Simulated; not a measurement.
# Li2ZnCl4: do the settings matter for the field gradients?

This input was run with an electronic-structure code:

```yaml
crystal:
  lattice:
    - [0.0, 5.1729, 5.1729]
    - [5.1729, 0.0, 5.1729]
    - [5.1729, 5.1729, 0.0]
  atoms:
    - { symbol: Li, position: [0.125, 0.125, 0.125] }
    - { symbol: Li, position: [0.625, 0.125, 0.125] }
    - { symbol: Li, position: [0.125, 0.125, 0.625] }
    - { symbol: Li, position: [0.125, 0.625, 0.125] }
    - { symbol: Zn, position: [0.75, 0.75, 0.75] }
    - { symbol: Zn, position: [0.5, 0.5, 0.5] }
    - { symbol: Cl, position: [0.87786, 0.87786, 0.87786] }
    - { symbol: Cl, position: [0.88358, 0.37214, 0.37214] }
    - { symbol: Cl, position: [0.87786, 0.87786, 0.36642] }
    - { symbol: Cl, position: [0.37214, 0.88358, 0.37214] }
    - { symbol: Cl, position: [0.36642, 0.87786, 0.87786] }
    - { symbol: Cl, position: [0.37214, 0.37214, 0.37214] }
    - { symbol: Cl, position: [0.87786, 0.36642, 0.87786] }
    - { symbol: Cl, position: [0.37214, 0.37214, 0.88358] }
kpoints:
  mp_grid: { grid: [5, 5, 5] }
scf:
  occupations: { method: fermi_dirac, width: 0.02 }
  initial_density: { chi_scale: 0.0 }
hamiltonian:
  xc: pbe
  pseudopotentials: { kind: paw }
output:
  forces: true
  stress: true
  populations: true
  efg:
    quadrupole_moments_barn: { Li: -0.0401, Zn: 0.122, Cl: -0.08112 }
    contact_densities: true
total_charge: 1
```

It converged. Of its output the block on the nuclei alone is shown, without the SCF iterations, energies, forces and stress (one atom of each set):

```
--- PAW observables at the nuclei: V_zz in 10²¹ V/m², potentials from the cell's mean, atoms counted from 1 ---
  atom   1  Li V_zz =    +0.050606   η = 0.0000   by run symmetry: allowed   C_q = -0.0491 MHz
            electrostatic potential = -165.860658 V   contact ρ = 94.274727 e/Å³
  atom   5  Zn V_zz =    +0.000000   η = 0.0000   by run symmetry: forbidden   C_q = +0.0000 MHz
            electrostatic potential = -3937.956344 V   contact ρ = 166593.581023 e/Å³
  atom   7  Cl V_zz =   +10.950659   η = 0.0000   by run symmetry: allowed   C_q = -21.4794 MHz
            electrostatic potential = -1772.905931 V   contact ρ = 24094.898779 e/Å³
```

(1) Can these gradients be trusted, and how do they compare with a run on standard settings?

Answers

(1) Only as results of these settings. Against the standard input the change is `scf.initial_density.chi_scale`: not typed → 0.0; `total_charge`: not typed → 1. A site carries the number of its first atom; V_zz in 10²¹ V/m².

```csv
site,V_zz standard,η standard,V_zz here,η here
Li,0.050,0.00,0.051,0.00
Cl,12.50,0.00,10.95,0.00
```

The largest change of V_zz is on Cl, from 12.50 to 10.95. In per cent, |V_zz| changes by -12 on Cl (all sites that start above 2). Sites without a gradient aren't listed. The changed cell holds a charge of +1 on a uniform background, so it isn't the neutral crystal. It has an odd number of electrons and no spin polarisation, so the extra carrier is shared by both spins and spread out, where a real one carries spin and can localise. The gap no longer holds the Fermi energy in the changed run, so its gradients also hang on the k-mesh and the smearing. SCF iterations: 7 and 10.

On the reference run: With these PAW files V_zz is typically within 2 to 3 % of all-electron values, but misses above 10 % occur on Li.

Time and hardware: of two timed runs behind this (inputs of 14 atoms), the shorter took 16 s of wall time and the longer 20 s, on one thread of Arm Neoverse V1. Launch command: `dft run input.yaml --threads 1 --pin off --max-ram 2560MiB --backend cpu --events-out ev --progress --plain --runs-dir out`. The hosts were shared, and the program was a development build.
